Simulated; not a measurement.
## SiO2: symmetry broken, then relaxed

Level of theory: DFT PBE, scalar-relativistic, plane waves, PAW. The runs took a 420 eV cutoff, a Γ-centred 6×6×8 mesh and Gaussian smearing (0.05 eV). No spin polarisation. Energies are free energies at this smearing, counted from the undisturbed cell; pressure is positive in compression.

Reference structure (relaxed at this level; this rutile-type form isn't the usual structure):

```yaml
crystal:
  lattice:
    - [4.23612, 0.00000, 0.00000]
    - [0.00000, 4.23612, 0.00000]
    - [0.00000, 0.00000, 2.69048]
  atoms:
    - { symbol: Si, position: [0.50000, 0.50000, 0.50000] }
    - { symbol: Si, position: [0.00000, 0.00000, 0.00000] }
    - { symbol: O, position: [0.69302, 0.69302, 0.00000] }
    - { symbol: O, position: [0.19302, 0.80698, 0.50000] }
    - { symbol: O, position: [0.30698, 0.30698, 0.00000] }
    - { symbol: O, position: [0.80698, 0.19302, 0.50000] }
```

The atoms are displaced (Å, in the unstrained cell):

```
atom ux uy uz
 Si1  -0.007   0.011   0.006
 Si2  -0.006  -0.026   0.008
  O3   0.010   0.011  -0.008
  O4  -0.006  -0.008   0.007
  O5   0.003   0.002  -0.010
  O6   0.005   0.010  -0.003
```

The cell is strained by (-0.0436, 0.0266, 0.0170, -0.1521, 0.0899, -0.0613) (xx, yy, zz, yz, xz, xy; engineering shear). Cell and atoms are then relaxed.

Q: Does the relaxation return to the undisturbed structure?

A: Yes (up to a choice of domain or origin): same space group and volume, and an energy 0.0 meV/atom from it. The disturbance itself cost 216.9 meV/atom. The final space group reads P4_2/mnm (tolerance 0.05 Å) and the volume changes by 0.00 %.

Final structure:

```
Si O
1.0
     4.23601   -0.00001    0.00003
    -0.00001    4.23632   -0.00002
     0.00002   -0.00003    2.69040
Si O
2 4
Direct
  0.50000 0.50000 0.50000
  0.00000 0.00000 0.00000
  0.69304 0.69300 0.00000
  0.19304 0.80700 0.50000
  0.30696 0.30700 0.00000
  0.80696 0.19300 0.50000
```

The relaxation, step by step (energy from the first step; small jumps at an unchanged geometry come where the plane waves are selected anew for the new cell):

```tsv
step	ΔE (meV/atom)	largest force component (eV/Å)	pressure (GPa)
1	0.0	1.071	10.37
2	-139.4	1.296	1.48
3	-199.3	1.003	1.67
4	-209.8	0.021	-0.30
5	-209.8	0.004	0.06
6	-216.4	0.007	1.29
7	-216.6	0.007	0.01
8	-216.9	0.007	0.03
9	-216.9	0.001	0.00
10	-216.9	0.001	0.00
```

Frames along the relaxation (Å, eV/Å):

```xyz
6
Lattice="4.051 -0.130 0.190 -0.130 4.349 -0.322 0.121 -0.205 2.736" Properties=species:S:1:pos:R:3:forces:R:3 pbc="T T T" step=1
Si    2.015    2.018    1.307   -0.016   -0.532   -0.310
Si   -0.005   -0.027    0.009    0.127    1.071    0.222
O     2.727    2.935   -0.100   -0.122   -0.138    0.344
O     0.732    3.373    1.152    0.857   -0.433   -0.717
O     1.206    1.298   -0.050   -0.342   -0.143    0.126
O     3.310    0.643    1.456   -0.505    0.174    0.335
6
Lattice="4.177 -0.084 0.084 -0.086 4.279 -0.168 0.054 -0.106 2.723" Properties=species:S:1:pos:R:3:forces:R:3 pbc="T T T" step=2
Si    2.067    2.050    1.327    0.050   -0.307   -0.210
Si   -0.007   -0.021    0.006    0.134    0.679    0.028
O     2.853    2.917   -0.077   -0.489   -0.429    0.458
O     0.761    3.387    1.300    0.716   -0.515   -1.296
O     1.248    1.289   -0.016    0.177    0.185   -0.218
O     3.386    0.706    1.337   -0.588    0.387    1.239
6
Lattice="4.214 -0.006 0.018 -0.006 4.219 -0.032 0.011 -0.019 2.693" Properties=species:S:1:pos:R:3:forces:R:3 pbc="T T T" step=3
Si    2.105    2.095    1.345    0.089    0.003   -0.133
Si   -0.008   -0.011    0.003    0.127    0.225   -0.092
O     2.928    2.922   -0.027   -0.126   -0.140    0.359
O     0.828    3.401    1.371   -0.009   -0.122   -0.895
O     1.286    1.298    0.010   -0.042   -0.009   -0.242
O     3.397    0.800    1.303   -0.038    0.042    1.003
6
Lattice="4.216 -0.003 0.008 -0.003 4.235 -0.010 0.004 -0.006 2.692" Properties=species:S:1:pos:R:3:forces:R:3 pbc="T T T" step=4
Si    2.109    2.113    1.345    0.005    0.004    0.009
Si    0.000   -0.001    0.000    0.004    0.010    0.006
O     2.925    2.931   -0.001   -0.018   -0.016   -0.006
O     0.819    3.417    1.339   -0.017    0.012    0.007
O     1.288    1.301   -0.001    0.012    0.011   -0.002
O     3.399    0.810    1.352    0.015   -0.021   -0.014
6
Lattice="4.216 -0.002 0.008 -0.002 4.236 -0.009 0.004 -0.006 2.690" Properties=species:S:1:pos:R:3:forces:R:3 pbc="T T T" step=5
Si    2.109    2.114    1.344    0.000    0.000   -0.001
Si    0.000    0.000    0.000    0.001    0.001   -0.001
O     2.925    2.931   -0.001    0.003    0.003    0.001
O     0.819    3.418    1.338    0.003   -0.003    0.000
O     1.288    1.303   -0.001   -0.003   -0.003    0.000
O     3.399    0.810    1.350   -0.004    0.003    0.000
6
Lattice="4.216 -0.002 0.008 -0.002 4.236 -0.009 0.004 -0.006 2.690" Properties=species:S:1:pos:R:3:forces:R:3 pbc="T T T" step=6
Si    2.109    2.114    1.344    0.000    0.000   -0.001
Si    0.000    0.000    0.000    0.001    0.001   -0.001
O     2.925    2.931   -0.001    0.003    0.003    0.001
O     0.819    3.418    1.338    0.003   -0.005   -0.007
O     1.288    1.303   -0.001   -0.003   -0.004    0.000
O     3.399    0.810    1.350   -0.004    0.005    0.007
6
Lattice="4.235 0.000 0.001 0.000 4.237 -0.001 0.000 0.000 2.691" Properties=species:S:1:pos:R:3:forces:R:3 pbc="T T T" step=7
Si    2.117    2.118    1.345    0.000    0.000    0.000
Si    0.000    0.000    0.000    0.000    0.000   -0.001
O     2.935    2.935    0.000    0.004    0.005    0.000
O     0.818    3.420    1.345    0.006   -0.007    0.001
O     1.299    1.301    0.000   -0.005   -0.005    0.000
O     3.417    0.817    1.346   -0.006    0.007    0.000
6
Lattice="4.235 0.000 0.001 0.000 4.237 -0.001 0.000 0.000 2.691" Properties=species:S:1:pos:R:3:forces:R:3 pbc="T T T" step=8
Si    2.117    2.118    1.345    0.000    0.000    0.000
Si    0.000    0.000    0.000    0.000    0.000   -0.001
O     2.935    2.935    0.000    0.004    0.005    0.000
O     0.818    3.420    1.345    0.006   -0.007    0.001
O     1.299    1.301    0.000   -0.005   -0.006    0.000
O     3.417    0.817    1.346   -0.006    0.007    0.000
6
Lattice="4.236 0.000 0.000 0.000 4.236 0.000 0.000 0.000 2.690" Properties=species:S:1:pos:R:3:forces:R:3 pbc="T T T" step=9
Si    2.118    2.118    1.345    0.000    0.000    0.000
Si    0.000    0.000    0.000    0.000    0.000    0.000
O     2.936    2.936    0.000   -0.001   -0.001    0.000
O     0.818    3.419    1.345   -0.001    0.001    0.000
O     1.300    1.301    0.000    0.001    0.001    0.000
O     3.418    0.818    1.345    0.001   -0.001    0.000
6
Lattice="4.236 0.000 0.000 0.000 4.236 0.000 0.000 0.000 2.690" Properties=species:S:1:pos:R:3:forces:R:3 pbc="T T T" step=10
Si    2.118    2.118    1.345    0.000    0.000    0.000
Si    0.000    0.000    0.000    0.000    0.000    0.000
O     2.936    2.936    0.000   -0.001   -0.001    0.000
O     0.818    3.419    1.345   -0.001    0.001    0.000
O     1.300    1.301    0.000    0.001    0.001    0.000
O     3.418    0.818    1.345    0.001   -0.001    0.000
```

Wall-clock times with 6 atoms in the input, where recorded: PBE single point (2 runs), 3.5 to 14 s each; PBE cell relaxation, 2.9 min. They ran on one thread of Arm Neoverse V2. Launch command: `dft run input.yaml --threads 1 --pin off --max-ram 2560MiB --backend cpu --events-out ev --progress --plain --runs-dir out`. Each time covers all that its run computed. The hosts were shared with other jobs. The program was a development build.
